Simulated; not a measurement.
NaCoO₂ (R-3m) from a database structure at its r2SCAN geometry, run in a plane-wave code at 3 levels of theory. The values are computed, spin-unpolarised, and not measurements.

The LDA input:
```yaml
crystal:
  lattice:
    - [1.4407524345, 0.8318188059, 5.1601768224]
    - [-1.4407524345, 0.8318188059, 5.1601768224]
    - [0.0, -1.6636376118, 5.1601768224]
  atoms:
    - { symbol: Na, position: [0.0, 0.0, 0.0] }
    - { symbol: Co, position: [0.5, 0.5, 0.5] }
    - { symbol: O, position: [0.2301832079, 0.2301832079, 0.2301832079] }
    - { symbol: O, position: [0.7698167921, 0.7698167921, 0.7698167921] }
kpoints:
  mp_grid: { grid: [10, 10, 10] }
  band_path:
    path:
      - [0.0, 0.0, 0.0]
      - [0.5, 0.5, 0.5]
      - [0.8160097774, 0.1839902226, 0.5]
      - [0.5, -0.1839902226, 0.1839902226]
      - [0.5, 0.0, 0.0]
      - [0.3419951113, -0.3419951113, 0.0]
      - [0.6580048887, 0.0, 0.3419951113]
      - [0.5, 0.0, 0.5]
      - [0.369792, 0.369792, -0.458333]
      - [0.239583, 0.239583, -0.494792]
      - [0.3, 0.3, -0.5]
    npoints: 1
hamiltonian:
  xc: lda
scf:
  occupations: { method: fixed }
  n_extra_bands: 5
output:
  forces: true
  stress: true
  eigenvalues: true
```

Main results, then, where recorded, the levels near the gap in eV from the Fermi energy (columns number the bands from 0), one row a point of the path (Γ, T, H₂, H₀, L, S₀, S₂, F, (0.370, 0.370, -0.458), (0.240, 0.240, -0.495), (0.300, 0.300, -1/2)):
```
Crystal: 4 atoms, lattice volume = 37.105 Å³
Symmetry: 12 space group operations
Space group: R-3m (ITA 166)
```
```
Basis set: ecut = 420 eV, 701 PW (Γ), FFT grids on a1−a3, a2−a3, a3
Bands: 24, of which v1, the nominal top of the filled ones, is band 19 counted from 1 (18 counted from 0)
k-points: 116 of 1000
Free energy (F): -7640.475623 eV
Fermi energy:    10.796639 eV
--- Forces (eV/Å), atoms counted from 1 ---
  atom   1  Na      0.00000      0.00000      0.00000
  atom   2  Co      0.00000      0.00000      0.00000
  atom   3  O       0.00000      0.00000    -0.57444
  atom   4  O       0.00000      0.00000      0.57444
--- Stress (GPa, compression-positive) ---
       -7.766427       0.000000       0.000000
        0.000000      -7.766427       0.000000
        0.000000       0.000000     -10.034509
  P = ⅓ Tr σ = -8.5225 GPa (-85.225 kbar)
```
```tsv
band_16	band_17	band_18	band_19	band_20	band_21
-1.212	-1.212	-0.223	1.871	1.871	3.632
-1.208	-1.208	-0.093	1.918	1.918	5.325
-0.953	-0.326	-0.260	1.278	1.336	8.447
-0.953	-0.326	-0.260	1.278	1.336	8.447
-1.100	-0.632	-0.336	1.358	1.787	8.378
-0.955	-0.303	-0.270	1.275	1.330	8.558
-0.955	-0.303	-0.270	1.275	1.330	8.558
-1.232	-0.632	-0.348	1.491	1.795	7.004
-1.002	-0.661	0.007	1.092	1.739	5.828
-1.000	-0.478	-0.062	0.762	1.662	6.339
-0.994	-0.578	0.000	0.925	1.700	5.902
```

LDA gives an indirect gap of 0.75 eV, from k = (0.370, 0.370, -0.458) to k = (0.240, 0.240, -0.495); the least direct gap is 0.82 eV at k = (0.240, 0.240, -0.495).

r2SCAN. Against the first input these blocks differ (the band path and keys that only write files left aside):
```yaml
hamiltonian:
  xc: r2scan
```

```
Basis set: ecut = 500 eV, 949 PW (Γ), FFT grids on a1−a3, a2−a3, a3
Bands: 24, of which v1, the nominal top of the filled ones, is band 19 counted from 1 (18 counted from 0)
k-points: 116 of 1000
Free energy (F): -7758.478468 eV
Fermi energy:    10.404375 eV
--- Forces (eV/Å), atoms counted from 1 ---
  atom   1  Na      0.00000      0.00000      0.00000
  atom   2  Co      0.00000      0.00000      0.00000
  atom   3  O       0.00000      0.00000    -0.00026
  atom   4  O       0.00000      0.00000      0.00026
--- Stress (GPa, compression-positive) ---
       -0.003428       0.000000       0.000000
        0.000000      -0.003428       0.000000
        0.000000       0.000000      -0.014911
  P = ⅓ Tr σ = -0.0073 GPa (-0.073 kbar)
```
```tsv
band_16	band_17	band_18	band_19	band_20	band_21
-1.230	-1.230	-0.248	2.809	2.809	4.938
-1.226	-1.226	-0.093	2.852	2.852	6.710
-1.063	-0.421	-0.341	2.297	2.338	9.947
-1.063	-0.421	-0.341	2.297	2.338	9.947
-1.010	-0.778	-0.443	2.307	2.755	9.858
-1.068	-0.392	-0.358	2.292	2.334	10.059
-1.068	-0.392	-0.358	2.292	2.334	10.059
-1.118	-0.778	-0.468	2.443	2.763	8.423
-0.984	-0.672	0.009	2.078	2.722	7.231
-0.963	-0.553	-0.098	1.783	2.669	7.773
-0.977	-0.608	-0.009	1.929	2.694	7.307
```

The r2SCAN gap is indirect, 1.77 eV (k = (0.370, 0.370, -0.458) to k = (0.240, 0.240, -0.495)), below the direct gap of 1.88 eV at k = (0.240, 0.240, -0.495). The mean stress is close to zero (-0.01 GPa).

Q: In the first input these blocks are replaced (the band path and keys that only write files left aside):
```yaml
crystal:
  host: atoms
kpoints:
  mp_grid: { grid: [8, 8, 8] }
hamiltonian:
  xc:
    exchange: pbe
    correlation: pbe
    exx: { coeff: inverse_dielectric }
```
What comes out?

A:
```
ε∞ on k-mesh 4×4×4 of a primitive cell: xx 9.1507, yy 9.1507, zz 3.9960; 3/Tr ε∞, of that cell with its empty space = 0.1345448523625883
Basis set: ecut = 420 eV, 701 PW (Γ), FFT grids on a1−a2, a2, −a2+a3
Bands: 24, of which v1, the nominal top of the filled ones, is band 19 counted from 1 (18 counted from 0)
k-points: 65 of 512
hybrid outer 1: dexx = +3.806e-2 eV, tail = 4.99e-5 eV
hybrid outer 2: dexx = +2.339e-6 eV, tail = 1.17e-8 eV, Δε = 6.69e-3 eV, ΔF = 5.06e-3 eV/Å
Free energy (F): -7747.024155 eV
Fermi energy:    9.614783 eV
--- Forces (eV/Å), atoms counted from 1 ---
  atom   1  Na      0.00000      0.00000      0.00000
  atom   2  Co      0.00000      0.00000      0.00000
  atom   3  O       0.00000      0.00000    -0.07198
  atom   4  O       0.00000      0.00000      0.07198
--- Stress (GPa, compression-positive) ---
        1.778652       0.000000       0.000000
        0.000000       1.778652       0.000000
        0.000000       0.000000       2.172039
  P = ⅓ Tr σ = 1.9098 GPa (19.098 kbar)
```
```tsv
band_16	band_17	band_18	band_19	band_20	band_21
-1.364	-1.364	-0.322	4.125	4.125	5.936
-1.358	-1.358	-0.134	4.172	4.172	7.730
-1.219	-0.498	-0.402	3.633	3.670	10.970
-1.219	-0.498	-0.402	3.633	3.670	10.970
-1.070	-0.920	-0.548	3.645	4.084	10.909
-1.226	-0.462	-0.425	3.627	3.667	11.084
-1.226	-0.462	-0.425	3.627	3.667	11.084
-1.173	-0.920	-0.585	3.798	4.093	9.418
-1.063	-0.644	0.019	3.341	4.049	8.284
-1.042	-0.567	-0.111	3.048	4.000	8.831
-1.064	-0.589	-0.003	3.187	4.023	8.365
```
With DDH-PBE0 the valence top lies at k = (0.370, 0.370, -0.458) and the conduction bottom at k = (0.240, 0.240, -0.495), 3.03 eV higher; the smallest vertical gap, at k = (1/4, 1/4, -1/2), is 3.13 eV. The mean pressure at these positions is +1.9 GPa, compression counted positive. The stress of a hybrid is loosely converged here.

The hybrids run on coarser meshes, which limits their stresses and small splittings of levels.

Totals of different functionals can't be compared.

Timing: 7 timed runs behind this (inputs of 4 atoms) took 3.6 s to 5.1 min of wall time each (median 18 s), on 2 threads of Arm Neoverse V1. For example: LDA single point, 3.6 s; PBE band structure, 4.5 s; r2SCAN single point, 8.4 s; PBE relaxation, 18 s; r2SCAN relaxation, 28 s. Launch command: `dft run input.yaml --threads 2 --pin off --max-ram 2211MiB --backend cpu --events-out ev --progress --plain --runs-dir out`. The times give a sense of scale, and aren't a controlled comparison. The machines were shared with other jobs. The program was a development build.
